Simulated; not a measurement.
Runs of the program on CaPb3. It takes space group Pm-3m (No. 221, cubic). Conventional cell: a = 4.891 Å, b = 4.891 Å, c = 4.891 Å, α = 90.00°, β = 90.00°, γ = 90.00°. Pb (site symmetry 4/mmm) has 8 Pb at 3.46 Å and 4 Ca at 3.46 Å as nearest neighbours. Around Ca (site symmetry m-3m) lie 12 Pb at 3.46 Å.

| task | level | cutoff (eV) | basis error allowed | pressure (GPa) |
| --- | --- | --- | --- | --- |
| band structure | PBEsol | 146 | 0.002 eV/atom | -0.8 |
| band structure | LDA | 147 | 0.002 eV/atom | (a) |
| band structure | r2SCAN | 146 | 0.002 eV/atom | 0.6 |
| single point | PBEsol | 159 | 0.001 eV/atom | -0.8 |

Alike in all rows: potentials or basis all-electron LAPW, scalar-relativistic; no spin polarisation; cell as given; k mesh 6 × 6 × 6; smearing fermi-dirac 0.05 eV.

Q: Estimate the missing entries.

A: (a) -2.5.

Not every run made on this cell is shown here.

Timing: 4 timed runs behind this (inputs of 4 atoms) needed 15 to 73 s of wall time each, on 2 threads of Arm Neoverse V2 or Intel Xeon at 2.5 GHz (Skylake/Cascade Lake). The hosts were shared, so the times are rough. The program was a development build.
